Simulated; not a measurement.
Computed with DFT LDA, scalar-relativistic, plane waves, PAW.

Settings: cutoff 420 eV, Γ-centred mesh 8×8×12 on the computed 6-atom cell, Gaussian smearing of 0.10 eV; collinear spin from starting moments 0.9 0.9 0 0 0 0 μB.

Structure with the computed forces (eV/Å) in the last three columns:

```xyz
6
Lattice="4.6889 0.0000 0.0000 0.0000 4.6889 0.0000 0.0000 0.0000 2.7114" Properties=species:S:1:pos:R:3:forces:R:3 pbc="T T T" pressure_GPa=9.85
V     0.0000    0.0000    0.0000    0.0000    0.0000    0.0000
V     2.3445    2.3445    1.3557    0.0000    0.0000    0.0000
O     1.5198    1.5198    0.0000   -2.4070   -2.4070    0.0000
O     0.8247    3.8642    1.3557    2.4070   -2.4070    0.0000
O     3.1692    3.1692    0.0000    2.4070    2.4070    0.0000
O     3.8642    0.8247    1.3557   -2.4070    2.4070    0.0000
```

Stress tensor (GPa, compression positive):

```
 1.11  0.00  0.00
 0.00  1.11  0.00
 0.00  0.00 27.35
```

Moments started parallel, and an antiferromagnetic order may lie lower.

Cost: 1 run of about 1.3 core-minutes, on Intel Xeon Processor @ 2.50GHz (Skylake/Cascade Lake) (shared hosts).